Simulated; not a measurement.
# AgI under changes of volume

One of the cells (29.346 Å³/atom); the others are scaled copies at fixed shape and fractional positions:

```xyz
2
Lattice="0.0000 3.0845 3.0845 3.0845 0.0000 3.0845 3.0845 3.0845 0.0000" Properties=species:S:1:pos:R:3 pbc="T T T"
I     3.0845    3.0845    3.0845
Ag    0.0000    0.0000    0.0000
```

Measurements of this composition are mostly on another form, of space group No. 229.

```yaml
Program: an electronic-structure code
Functional: PBEsol
Potentials_or_basis: all-electron LAPW, scalar-relativistic
Cutoff: 212 eV (chosen from the basis error)
Basis_error_allowed: 0.0005 eV/atom
k_mesh: 8 × 8 × 8
Occupations: fermi-dirac, width 0.05 eV
Spin: no spin polarisation
```

```tsv
volume (Å³/atom)	energy over the lowest point (meV/atom)	pressure (GPa)	gap on the mesh (eV)
27.586	0.00	-1.2	0.46
28.173	?	?	?
28.759	14.78	-2.7	0.58
29.346	25.87	-3.3	0.63
29.933	38.99	-3.8	0.68
30.520	53.86	-4.3	0.73
31.107	70.23	-4.7	0.78
```

Q: What does the run at 28.173 Å³/atom give?

A: Energy over the lowest point 6.03 meV/atom; pressure -2.0 GPa; gap on the mesh 0.52 eV.

Worked out: A Birch-Murnaghan fit of order 3 (a polynomial in V^(-2/3)) to the other rows has its minimum at 26.81 Å³/atom, just outside them, with B0 = V·E''(V) = 47 GPa and B' = 5.4. It gives 6.04 meV/atom at 28.173 Å³/atom, against the run's 6.03, and -dE/dV = -2.0 GPa, against -2.0. A straight line through the other rows of the gap, of slope 2.64 eV per unit of ln V, gives 0.52 eV, against the run's 0.52.

Energies are extrapolated to zero smearing.

Caveats: spin-orbit coupling is left out, which moves the levels of the heavy elements.

A mesh can miss the band edges.

Time and hardware: 7 timed runs behind this (PBEsol single point; inputs of 2 atoms) took 8.1 to 8.4 s of wall time each (median 8.4 s), on one thread of Arm Neoverse V2. Launch command: `dft run input.yaml --threads 1 --pin off --max-ram 3072MiB --backend cpu --events-out ev --progress --plain --runs-dir out`. The hosts were shared with other jobs. The program was a development build.
